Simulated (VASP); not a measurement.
A run of VASP 6.6.1:

File INCAR:

```
PREC = Accurate
ENCUT = 520
EDIFF = 1E-6
ISMEAR = -1
SIGMA = 0.1
LREAL = False
LASPH = True
NELM = 100
ALGO = Fast
ISIF = 2
LWAVE = False
LCHARG = True
GGA = PE
LELF = True
LVHAR = True
NBANDS = 79
```

The input KPOINTS:

```
regular mesh
0
Gamma
  2 2 2
```

The input POSCAR:

```
Mo3Se4
1.0
    4.7847424300      2.7624708300      3.7462571100
   -4.7847424300      2.7624708300      3.7462571100
    0.0000000000     -5.5249461600      3.7462537900
Mo Se
6 8
Direct
    0.2002201775      0.4212738738      0.5313845787
    0.5278100165      0.1972691310      0.3849507186
    0.4158367130      0.5553096334      0.2173801190
    0.7788492381      0.5818904647      0.4327451647
    0.4547358403      0.7660552106      0.5922209145
    0.5864501596      0.4618488862      0.7507618020
    0.3717070587      0.1297341590      0.7396306893
    0.7383151197      0.3510123490      0.1338067983
    0.1200272235      0.7811677229      0.4075975922
    0.6390526050      0.8544180118      0.2456157897
    0.2523742306      0.6406891770      0.8729400203
    0.8546739243      0.2417730121      0.5819071508
    0.1739870607      0.2352129269      0.2067138749
    0.7955538886      0.7962341760      0.7874225322
```

Potentials or basis: VASP PAW PBE potentials, release 64 (Mo_sv, Se).

Run with:

```bash
$ cat potpaw_PBE.64/Mo_sv/POTCAR potpaw_PBE.64/Se/POTCAR > POTCAR
$ mpirun -np 1 vasp_std > vasp.out
```

Hardware: 1 thread of Intel(R) Xeon(R) 6975P-C (Granite Rapids), with other jobs on the host.

**Question.** How long does it take, and how much memory?

**Answer.** Run time: 3.4 min on 1 thread of Intel(R) Xeon(R) 6975P-C (Granite Rapids), with other jobs on the host, peak memory 0.42 GiB. Counts: scf iterations 20, k points 8.
